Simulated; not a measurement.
**What a change of settings does to a run on ScCl**

The cell is COD entry 4343683, as deposited and not checked against the literature; nothing was relaxed.

First run: DFT, PBE, all-electron LAPW, scalar-relativistic.

Command: `dft run input.yaml --threads 1 --pin off --max-ram 3072MiB --backend cpu --events-out ev --progress --plain --runs-dir out` The run took 59 s on 1 thread of Intel(R) Xeon(R) 6975P-C (Granite Rapids) (shared host), peak memory 0.73 GiB.

```yaml
crystal:
  lattice:
    - [1.7365008168, 1.002569214, 8.90333]
    - [-1.7365008168, 1.002569214, 8.90333]
    - [0.0, -2.0051384281, 8.90333]
  atoms:
    - { symbol: Sc, position: [0.2137, 0.2137, 0.2137] }
    - { symbol: Sc, position: [0.7863, 0.7863, 0.7863] }
    - { symbol: Cl, position: [0.3914, 0.3914, 0.3914] }
    - { symbol: Cl, position: [0.6086, 0.6086, 0.6086] }
kpoints:
  mp_grid: { grid: [10, 10, 10] }
  band_path:
    path:
      - [0.0, 0.0, 0.0]
      - [0.5, 0.5, 0.5]
      - [0.8248799117, 0.1751200883, 0.5]
      - [0.5, -0.1751200883, 0.1751200883]
      - [0.5, 0.0, 0.0]
      - [0.0, 0.0, 0.0]
      - [0.3375600441, -0.3375600441, 0.0]
      - [0.6624399559, 0.0, 0.3375600441]
      - [0.5, 0.0, 0.5]
    npoints: 14
scf:
  occupations: { method: fermi_dirac, width: 0.02 }
hamiltonian:
  xc: pbe
  pseudopotentials: { kind: all_electron, lapw: { basis_error: 0.001 } }
output:
  forces: true
  stress: true
  eigenvalues: true
  populations: true
  dos: { projected: true, de: 0.2, e_range: [-14, 8] }
```

Result: converged; pressure 1.01 GPa; largest force 0.306 eV/Å; no gap on the k mesh; 13 SCF iterations.

The input is then changed:

```diff
@@ -28,4 +28,5 @@
   xc: pbe
   pseudopotentials: { kind: all_electron, lapw: { basis_error: 0.001 } }
+  dispersion: d3bjatm
 output:
   forces: true
@@ -33,4 +34,4 @@
   eigenvalues: true
   populations: true
-  dos: { projected: true, de: 0.2, e_range: [-14, 8] }
+accuracy: low
```

**Question.** Predict the outcome of the changed run.

**Answer.** It converged; pressure -0.87 GPa; largest force 0.288 eV/Å; no gap on the k mesh; 13 SCF iterations.
